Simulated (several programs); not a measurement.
# Many methods on one cell: PtSeS (P3m1)

A 3-atom cell of PtSeS (P3m1) from a materials database, relaxed with r2SCAN+rVV10 in the unnamed code, was computed with several methods. It is trigonal, P3m1 (No. 156); conventional cell a = 3.642 Å, c = 5.172 Å, 19.80 Å³ an atom. Pt has 3 S at 2.42 Å and 3 Se at 2.49 Å; Se has 3 Pt at 2.49 Å; S has 3 Pt at 2.42 Å. Calculated for a static, non-magnetic cell.

```
Pt Se S
1.0
     3.64192    0.00000    0.00000
    -1.82096    3.15399    0.00000
     0.00000    0.00000    5.17210
Pt Se S
1 1 1
Direct
  0.33333 0.66667 0.00794
  0.00000 0.00000 0.75170
  0.66667 0.33333 0.24036
```

Gaps and times are for a single point on this cell; volume and bulk modulus come from each method's own relaxation or energy curve at fixed shape, which is too stiff where a cell has free coordinates or axes. Times are rough, from shared hosts (Arm Neoverse V1; Intel Xeon Platinum 8488C). A double dagger marks a value from a curve with shape and coordinates held. The energy curve of GFN2-xTB (tblite) is jagged, so its SCF state, and with it the gap, is in doubt. PM7 (MOPAC), GFN1-xTB (tblite), GFN2-xTB (tblite) treat a cluster of cells at its zone centre, which samples few k points: where these miss a band edge, the gap comes out too large for that reason alone. Gaps from k meshes are read at a limited set of points (mesh, symmetry points, PBE's band edges), so each method's own least gap may be somewhat smaller. xTB and the PM methods were fitted mostly to molecules, and can miss a solid's gap by electronvolts. Minimal bases can be far off for gaps. Times of the plane-wave ladder aren't listed, since it ran on unlike processors and cards. Curves at held shape can't give the bulk modulus of a layered or molecular crystal, so none is listed. GLLB-SC's gap includes the derivative discontinuity. d marks a direct gap, i an indirect one (no mark: not told apart), a dash a value that wasn't computed or didn't pass its checks.

| method | kind | gap (eV) | own volume (Å³/atom) | bulk modulus (GPa) | atoms computed | processor time |
| --- | --- | --- | --- | --- | --- | --- |
| PBE-D3(BJ) | semilocal | – | 18.43 | – | 3 | – |
| r2SCAN+rVV10 | semilocal | – | 19.80 | – | 3 | – |
| PBE-D4 | semilocal | – | 18.47 | – | 3 | – |
| light PBE (260 eV and a coarse mesh) | light plane-wave | 0.08 i | – | – | 3 | 2 s |
| GFN1-xTB (tblite) | tight binding | 0.16 | 20.08‡ | – | cluster | – |
| GFN2-xTB (tblite) | tight binding | 0 | – | – | cluster | – |
| PBE/SZV (CP2K) | small basis | overlap 0.10 | – | – | 3 | – |
| LDA | semilocal | 0 | – | – | 3 | – |
| PBE | semilocal | 0.09 i | – | – | 3 | – |
| PBE/DZVP (CP2K) | small basis | 0.08 i | 20.46‡ | – | 3 | – |
| GLLB-SC (GPAW) | model potential | 0.10 | – | – | 3 | – |
| r2SCAN | semilocal | 0.24 i | – | – | 3 | – |
| PBE/single zeta (GPAW) | small basis | 0.11 i | – | – | 3 | – |
| PBE+SOC | semilocal | 0.12 i | – | – | 3 | – |
| PM7 (MOPAC) | semi-empirical | 4.44 | – | – | cluster | – |
| LC-ωPBE | hybrid | 4.66 i | – | – | 3 | – |
| PBE0 | hybrid | 1.11 i | – | – | 3 | – |
| HSE06 | hybrid | 0.53 i | – | – | 3 | – |
| r2SCANh | hybrid | 0.61 i | – | – | 3 | – |
| HSE06+SOC | hybrid | 0.57 i | – | – | 3 | – |

Against HSE06 (0.53 eV) and with closed or daggered gaps left aside, the nearest gap at the points sampled is that of HSE06+SOC (+0.04 eV) and the farthest that of LC-ωPBE (+4.13 eV). HSE06 is only a yardstick of convenience, and nearness to it can be luck.

Only the rows marked +SOC include spin-orbit coupling.
